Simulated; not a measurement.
LaTl9Te6 (I4/m) from a database structure at its r2SCAN+rVV10 geometry, run in a plane-wave code at 3 levels of theory. No magnetic order and no zero-point or thermal motion.

The PBE+SOC input:
```yaml
crystal:
  lattice:
    - [-4.4694731227, 4.4694731227, 6.6228428939]
    - [4.4694731227, -4.4694731227, 6.6228428939]
    - [4.4694731227, 4.4694731227, -6.6228428939]
  atoms:
    - { symbol: La, position: [0.0, 0.0, 0.0] }
    - { symbol: Tl, position: [0.7937425943, -6.32961e-05, 0.4738500001] }
    - { symbol: Tl, position: [0.5260867038, 0.3198925942, 0.5261499999] }
    - { symbol: Tl, position: [0.3198925942, 0.7937425943, 0.7938058904] }
    - { symbol: Tl, position: [-6.32961e-05, 0.5260867038, 0.2061941096] }
    - { symbol: Tl, position: [0.2062574057, 1.0000632961, 0.5261499999] }
    - { symbol: Tl, position: [0.4739132962, 0.6801074058, 0.4738500001] }
    - { symbol: Tl, position: [0.6801074058, 0.2062574057, 0.2061941096] }
    - { symbol: Tl, position: [1.0000632961, 0.4739132962, 0.7938058904] }
    - { symbol: Tl, position: [0.5, 0.5, 0.0] }
    - { symbol: Te, position: [0.8457411218, 0.6695814243, 0.5153225461] }
    - { symbol: Te, position: [0.1542588782, 0.3304185757, 0.4846774539] }
    - { symbol: Te, position: [0.3304185757, 0.8457411218, 0.1761596974] }
    - { symbol: Te, position: [0.6695814243, 0.1542588782, 0.8238403026] }
    - { symbol: Te, position: [0.7580214291, 0.7580214291, 0.0] }
    - { symbol: Te, position: [0.2419785709, 0.2419785709, 0.0] }
kpoints:
  mp_grid: { grid: [4, 4, 4] }
  band_path:
    path:
      - [0.0, 0.0, 0.0]
      - [0.0, 0.0, 0.5]
      - [0.25, 0.25, 0.25]
      - [0.0, 0.5, 0.0]
      - [0.5, 0.5, -0.5]
      - [0.3638580556, 0.6361419444, -0.3638580556]
      - [-0.3638580556, 0.3638580556, 0.3638580556]
      - [-0.2277161112, 0.2277161112, 0.5]
      - [0.5, 0.5, -0.2277161112]
      - [0.192708, 0.192708, -0.192708]
      - [0.1, 0.1, -0.1]
    npoints: 1
hamiltonian:
  xc: pbe
scf:
  occupations: { method: fermi_dirac, width: 0.02 }
  n_extra_bands: 16
magnetization:
  noncollinear: true
  spin_orbit: true
output:
  forces: true
  stress: true
  eigenvalues: true
```

Main results, then, where recorded, the levels near the gap in eV from the Fermi energy (columns number the bands from 0), one row a point of the path (Γ, X, P, N, M, S, S₀, R, G, Γ–M (0.39), Γ–M (0.20)):
```
Crystal: 16 atoms, lattice volume = 529.197 Å³
Symmetry: 8 space group operations + 8 with time reversal
Magnetic group: BNS 87.76 (UNI 736)
```
```
Basis set: ecut = 420 eV, 10315 PW (Γ)
k-points: 14 of 64
SCF 1 converged in 11 iterations: F = -151478.515012 eV  dr2 = 4.55e-9
Free energy (F): -151478.515012 eV
Fermi energy:    8.882347 eV
--- Forces (eV/Å), atoms counted from 1 ---
  atom   1  La      0.00000      0.00000      0.00000
  atom   2  Tl    -0.00167      0.00568    -0.02811
  atom   3  Tl      0.00167    -0.00568    -0.02811
  atom   4  Tl      0.00568      0.00167    -0.02811
  atom   5  Tl    -0.00568    -0.00167    -0.02811
  atom   6  Tl      0.00167    -0.00568      0.02811
  atom   7  Tl    -0.00167      0.00568      0.02811
  atom   8  Tl    -0.00568    -0.00167      0.02811
  atom   9  Tl      0.00568      0.00167      0.02811
  atom  10  Tl      0.00000      0.00000      0.00000
  atom  11  Te    -0.02280      0.04593      0.00000
  atom  12  Te      0.02280    -0.04593      0.00000
  atom  13  Te      0.04593      0.02280      0.00000
  atom  14  Te    -0.04593    -0.02280      0.00000
  atom  15  Te      0.00000      0.00000      0.00339
  atom  16  Te      0.00000      0.00000    -0.00339
--- Stress (GPa, compression-positive) ---
        1.038856       0.000000       0.000000
        0.000000       1.038856       0.000000
        0.000000       0.000000       1.244969
  P = ⅓ Tr σ = 1.1076 GPa (11.076 kbar)
```

PBE+SOC gives an indirect gap of 0.27 eV, from Γ to Γ–M (0.39 of the way from Γ); the least direct gap is 0.61 eV at Γ–M (0.20 of the way from Γ).

r2SCAN. Against the first input these blocks differ (the band path and keys that only write files left aside):
```yaml
hamiltonian:
  xc: r2scan
scf:
  occupations: { method: fixed }
  n_extra_bands: 8
```
(magnetization left out)

```
Basis set: ecut = 500 eV, 13461 PW (Γ)
k-points: 14 of 64
SCF 1 converged in 7 iterations: F = -151370.649906 eV  dr2 = 7.58e-8
Free energy (F): -151370.649906 eV
Fermi energy:    8.527028 eV
--- Forces (eV/Å), atoms counted from 1 ---
  atom   1  La      0.00000      0.00000      0.00000
  atom   2  Tl    -0.00357      0.00293    -0.01039
  atom   3  Tl      0.00357    -0.00293    -0.01039
  atom   4  Tl      0.00293      0.00357    -0.01039
  atom   5  Tl    -0.00293    -0.00357    -0.01039
  atom   6  Tl      0.00357    -0.00293      0.01039
  atom   7  Tl    -0.00357      0.00293      0.01039
  atom   8  Tl    -0.00293    -0.00357      0.01039
  atom   9  Tl      0.00293      0.00357      0.01039
  atom  10  Tl      0.00000      0.00000      0.00000
  atom  11  Te      0.01567      0.00154      0.00000
  atom  12  Te    -0.01567    -0.00154      0.00000
  atom  13  Te      0.00154    -0.01567      0.00000
  atom  14  Te    -0.00154      0.01567      0.00000
  atom  15  Te      0.00000      0.00000      0.00929
  atom  16  Te      0.00000      0.00000    -0.00929
--- Stress (GPa, compression-positive) ---
        1.013605       0.000000       0.000000
        0.000000       1.013605       0.000000
        0.000000       0.000000       1.004311
  P = ⅓ Tr σ = 1.0105 GPa (10.105 kbar)
```
```tsv
band_107	band_108	band_109	band_110	band_111	band_112	band_113	band_114
-0.812	-0.812	-0.790	-0.790	0.000	1.135	1.431	1.451
-1.264	-1.264	-0.814	-0.799	-0.604	1.167	1.447	1.883
-1.546	-0.976	-0.534	-0.534	-0.334	1.555	1.624	1.624
-1.018	-0.982	-0.851	-0.776	-0.443	1.237	1.446	1.546
-1.175	-0.866	-0.866	-0.325	-0.325	0.772	1.687	1.950
-1.170	-1.003	-0.820	-0.455	-0.405	1.332	1.542	1.621
-1.170	-1.003	-0.820	-0.455	-0.405	1.332	1.542	1.621
-1.356	-1.046	-1.024	-0.858	-0.301	1.562	1.634	1.883
-1.356	-1.046	-1.024	-0.858	-0.301	1.562	1.634	1.883
-1.032	-0.845	-0.531	-0.531	-0.427	0.731	1.392	1.558
-0.977	-0.977	-0.647	-0.647	-0.136	0.922	1.355	1.573
```

The r2SCAN gap is indirect, 0.73 eV (Γ to Γ–M (0.39 of the way from Γ)), below the direct gap of 1.06 eV at Γ–M (0.20 of the way from Γ). The mean pressure is +1.01 GPa (compression positive), so r2SCAN would enlarge the cell's volume.

Q: In the first input these blocks are replaced (the band path and keys that only write files left aside):
```yaml
kpoints:
  mp_grid: { grid: [2, 2, 2] }
hamiltonian:
  xc: pbe0
scf:
  occupations: { method: fixed }
  n_extra_bands: 8
```
(magnetization left out)
What comes out?

A:
```
Basis set: ecut = 420 eV, 10315 PW (Γ)
k-points: 4 of 8
SCF 1 stopped early in 6 iterations: F = -151135.209721 eV  dr2 = 1.30e-5
Exchange kernel: α = 0.2500, full range, Wigner–Seitz truncation, v(0) = 9072.0820 eV·Å³, q-mesh 2×2×2
SCF 2 stopped early in 9 iterations: F = -151165.303270 eV  dr2 = 2.78e-5
hybrid outer 1: dexx = +1.207e-1 eV, tail = 4.63e-4 eV
SCF 3 converged in 6 iterations: F = -151165.301169 eV  dr2 = 1.90e-9
hybrid outer 2: dexx = +7.877e-6 eV, tail = 5.97e-8 eV, Δε = 4.96e-3 eV, ΔF = 5.31e-3 eV/Å
Free energy (F): -151165.301169 eV
Fermi energy:    8.182446 eV
--- Forces (eV/Å), atoms counted from 1 ---
  atom   1  La      0.00000      0.00000      0.00000
  atom   2  Tl    -0.05565      0.03836    -0.07832
  atom   3  Tl      0.05565    -0.03836    -0.07832
  atom   4  Tl      0.03836      0.05565    -0.07832
  atom   5  Tl    -0.03836    -0.05565    -0.07832
  atom   6  Tl      0.05565    -0.03836      0.07832
  atom   7  Tl    -0.05565      0.03836      0.07832
  atom   8  Tl    -0.03836    -0.05565      0.07832
  atom   9  Tl      0.03836      0.05565      0.07832
  atom  10  Tl      0.00000      0.00000      0.00000
  atom  11  Te      0.04258      0.01686      0.00000
  atom  12  Te    -0.04258    -0.01686      0.00000
  atom  13  Te      0.01686    -0.04258      0.00000
  atom  14  Te    -0.01686      0.04258      0.00000
  atom  15  Te      0.00000      0.00000      0.00131
  atom  16  Te      0.00000      0.00000    -0.00131
--- Stress (GPa, compression-positive) ---
        1.022330       0.000000       0.000000
        0.000000       1.022330       0.000000
        0.000000       0.000000       1.013590
  P = ⅓ Tr σ = 1.0194 GPa (10.194 kbar)
```
```tsv
band_107	band_108	band_109	band_110	band_111	band_112	band_113	band_114
-0.957	-0.957	-0.939	-0.939	0.000	1.813	2.057	2.115
-1.465	-1.461	-0.985	-0.923	-0.727	1.846	2.143	2.606
-1.801	-1.098	-0.597	-0.597	-0.391	2.236	2.339	2.339
-1.182	-1.146	-0.980	-0.897	-0.566	1.900	2.146	2.241
-1.372	-1.037	-1.037	-0.402	-0.402	1.407	2.410	2.736
-1.331	-1.175	-0.967	-0.502	-0.475	2.005	2.233	2.349
-1.331	-1.175	-0.967	-0.502	-0.475	2.005	2.233	2.349
-1.590	-1.173	-1.157	-0.996	-0.324	2.243	2.377	2.653
-1.590	-1.173	-1.157	-0.996	-0.324	2.243	2.377	2.653
-1.190	-1.066	-0.631	-0.631	-0.438	1.282	1.979	2.286
-1.144	-1.144	-0.771	-0.771	-0.132	1.534	1.953	2.301
```
With PBE0 the valence top lies at Γ and the conduction bottom at Γ–M (0.39 of the way from Γ), 1.28 eV higher; the smallest vertical gap, at Γ–M (0.20 of the way from Γ), is 1.67 eV. With the atoms held, the mean pressure is +1.0 GPa (compression positive). The stress of a hybrid is loosely converged here.

Small level splittings and stresses of the hybrids carry the error of their coarser meshes.

Totals of different functionals, or with and without spin-orbit coupling, can't be compared.

Only the levels marked +SOC include spin-orbit coupling.

The meshes of the hybrids are coarse, so their gaps aren't converged to the digits shown.

Time and hardware: 6 timed runs behind this (inputs of 16 atoms) took 6 s to 1.7 min of wall time each (median 12 s), on one NVIDIA H100 GPU, with 2 threads of AMD EPYC 7R13 (Zen 3). For example: r2SCAN single point, 6 s; PBE band structure, 6.7 s; r2SCAN+rVV10 relaxation, 22 s; PBE0 single point, 1.7 min. This isn't a like-for-like benchmark. The hosts were shared, so the times are rough. The program was a development build.
